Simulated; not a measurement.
Crystal: InTe.

```
CELL_PARAMETERS angstrom
0.00000 3.08000 3.08000
3.08000 0.00000 3.08000
3.08000 3.08000 0.00000
ATOMIC_POSITIONS crystal
Te 0.50000 0.50000 0.50000
In 0.00000 0.00000 0.00000
```

Below is the output of the program for this cell. Logs are shortened: lines on timing, memory, paths and dates and some standing lists are left out, and cuts for length are marked.

```text
Warning: RAYON_NUM_THREADS=2 ignored (pool sized by the plan → 2); use --threads N
scf.n_extra_bands = 6 over 29 filled bands (N_el = 29.0): the run solves 35 bands
Engine: dft, aarch64-unknown-linux-gnu
Pseudopotentials: kind: paw_fr
Pseudopotential: Te, paw_fr, valence charge 16, recommended cutoff 420 eV (normal), Te.paw#standard-fr
Pseudopotential: In, paw_fr, valence charge 13, recommended cutoff 420 eV (normal), In.paw#standard-fr
Functional definition: PBE
  parameter kappa = 0.804
  parameter beta = 0.06672455060314922
  exchange = pbe_x(kappa = kappa, mu = beta*pi^2/3)
  correlation = pbe_c(beta = beta)
non-collinear run that drives no moment, with spin-orbit: no starting moment large enough to seed its density (crystal.atoms[].spin), no starting occupations that ask for one, no magnetisation constraint and no magnetic field, so the semilocal B_xc is pinned to zero
Crystal: 2 atoms, lattice volume = 58.436 Å³
Basis set: ecut = 420 eV, 1139 PW (Γ), exchange–correlation on 60×60×60 points (8 copies of the dense FFT grid, shifted against one another)
Bands: 35, of which v1, the nominal top of the filled ones, is band 29 counted from 1 (28 counted from 0)
Symmetry: 48 space group operations + 48 with time reversal
Magnetic group: BNS 225.117 (UNI 1619), of the structure as read, at distance tolerance 3.9e-5 Å
k-points: 16 of 216
Projection manifold: j_resolved (fully-relativistic pseudo-atomic orbitals)
Non-local potential: Te, projectors of the file, l = 0: 2, l = 1: 4, l = 2: 4, l = 3: 4
Non-local potential: In, projectors of the file, l = 0: 2, l = 1: 4, l = 2: 4, l = 3: 4
PAW form: soft (Blöchl's): semilocal exchange-correlation on the pseudo side does not see the compensation charge
PAW one-centre angular grid: Te, 590 points (default); XC on 64 Gauss nodes
PAW one-centre angular grid: In, 590 points (default); XC on 64 Gauss nodes
[... 19 lines left out ...]
Absolute magnetization: 0.0000 μB (∫|m|)
  site 0: m = (+0.0000, +0.0000, +0.0000) μB, |m| = 0.0000 μB  (R = 1.27 Å)
  site 1: m = (+0.0000, +0.0000, +0.0000) μB, |m| = 0.0000 μB  (R = 1.27 Å)
Free energy (F): -12582.952161 eV
Harris-Foulkes:  -12582.952161 eV  (|F-HF|=1.53e-8)
Internal energy: -12582.933682 eV  (E = F + TS)
E sigma→0 (E₀):  -12582.942921 eV
Entropy (-TS):   -0.018479 eV (-9.239 meV/atom)
Fermi energy:    9.754733 eV
--- Per-component energies (eV) ---
  E_band       = -276.237857
  E_kinetic    = 423.216775
  E_local      = -2318.107422  (includes V_loc(G=0)·N_el)
  E_nonlocal   = 57.215090
  E_hartree    = 1223.454950
  E_xc         = -340.578943
  E_vxc        = -204.458606  (∫ρ·V_xc dr)
  E_paw        = -8820.793065  (= ΣΔE_a)
  E_vpaw       = -681.004771  (= ΣTr[D̂ρ^β])
  E_aug_tail   = -0.000139  (compensation charges beyond the density's cutoff)
  E_ewald      = -2807.340929
  E_smearing   = -0.018479  (= −TS)
  E_closure    = 0.000000  (closes the sum)
  Σ components = -12582.952161   (vs F -12582.952161, Δ=0.00e0)
--- Forces (eV/Å), atoms counted from 1 ---
  atom   1  Te    -0.00000000     0.00000000    -0.00000000
  atom   2  In     0.00000000     0.00000000    -0.00000000
  max |Σ_I F_I| component: 9.56e-27 eV/Å
--- Stress (GPa, compression-positive) ---
        2.988471       0.000000       0.000000
        0.000000       2.988471       0.000000
        0.000000      -0.000000       2.988471
  P = ⅓ Tr σ = 2.9885 GPa (29.885 kbar)
--- Band table (eV; the first three rows and the last of 16) ---
  k-point 0: bands = ["-27.9702", "-27.9702", "-27.9702", "-27.9702", "-26.5067", "-26.5067", "-26.5067", "-26.5067", "-26.5047", "-26.5047", "-5.2843", "-5.2843", "-5.2843", "-5.2843", "-4.4365", "-4.4365", "-4.4365", "-4.4365", "-4.4228", "-4.4228", "-2.7095", "-2.7095", "7.6558", "7.6558", "7.7107", "7.7107", "8.5543", "8.5543", "8.5543", "8.5543", "14.7339", "14.7339", "15.4582", "15.4582", "15.4582"]
  k-point 1: bands = ["-27.9701", "-27.9701", "-27.9700", "-27.9700", "-26.5067", "-26.5067", "-26.5064", "-26.5064", "-26.5045", "-26.5045", "-5.2869", "-5.2869", "-5.2830", "-5.2830", "-4.4442", "-4.4442", "-4.4348", "-4.4348", "-4.4190", "-4.4190", "-2.4834", "-2.4834", "5.6983", "5.6983", "7.9704", "7.9704", "8.5847", "8.5847", "9.9564", "9.9564", "13.5163", "13.5163", "13.9762", "13.9762", "14.0585"]
  k-point 2: bands = ["-27.9700", "-27.9700", "-27.9696", "-27.9696", "-26.5066", "-26.5066", "-26.5059", "-26.5059", "-26.5041", "-26.5041", "-5.2925", "-5.2925", "-5.2808", "-5.2808", "-4.4598", "-4.4598", "-4.4310", "-4.4310", "-4.4114", "-4.4114", "-1.9177", "-1.9177", "3.7757", "3.7757", "8.1059", "8.1059", "8.6971", "8.6971", "10.8483", "10.8483", "12.2169", "12.2169", "12.5883", "12.5883", "12.6185"]
  k-point 15: bands = ["-27.9697", "-27.9697", "-27.9695", "-27.9695", "-26.5063", "-26.5063", "-26.5061", "-26.5061", "-26.5036", "-26.5036", "-5.3286", "-5.3286", "-5.2806", "-5.2806", "-4.5188", "-4.5188", "-4.4376", "-4.4376", "-4.3963", "-4.3963", "-0.9234", "-0.9234", "4.5893", "4.5893", "5.0179", "5.0179", "5.9748", "5.9748", "9.1539", "9.1539", "13.7110", "13.7110", "13.9818", "13.9818", "16.5488"]
```

Write the input and the command behind it.

Band structure with PBE, spin-orbit coupling, no magnetisation. The files as run (others can give the same):

input.yaml
```yaml
crystal:
  lattice:
    - [0.0, 3.08, 3.08]
    - [3.08, 0.0, 3.08]
    - [3.08, 3.08, 0.0]
  atoms:
    - { symbol: Te, position: [0.5, 0.5, 0.5] }
    - { symbol: In, position: [0.0, 0.0, 0.0] }
hamiltonian:
  xc: pbe
  pseudopotentials: { kind: paw_fr }
magnetization:
  noncollinear: true
  spin_orbit: true
kpoints:
  mp_grid: { grid: [6, 6, 6] }
  band_path:
    path:
      - [[0.0, 0.0, 0.0], [0.5, 0.0, 0.5], [0.5, 0.25, 0.75], [0.375, 0.375, 0.75], [0.0, 0.0, 0.0], [0.5, 0.5, 0.5], [0.625, 0.25, 0.625], [0.5, 0.25, 0.75], [0.5, 0.5, 0.5], [0.375, 0.375, 0.75]]
      - [[0.625, 0.25, 0.625], [0.5, 0.0, 0.5]]
    npoints: 14
scf:
  occupations: { method: fermi_dirac, width: 0.05 }
  n_extra_bands: 6
output:
  forces: true
  stress: true
  eigenvalues: true
  fatbands: false
  write_density: true
  write_potential: true
  elf: true
  volumetric_format: npy
```

Potentials or basis: built-in PAW.
Launch:
```bash
$ dft run input.yaml --threads 2 --pin off --max-ram 5632MiB --backend cpu --events-out ev --progress --plain --runs-dir out
```

The PBE band structure with spin-orbit coupling behind this (2 atoms in its input) took 21 s of wall time on 2 threads of Arm Neoverse V1, with a peak memory of 0.6 GiB. The host was shared, and the program was a development build.
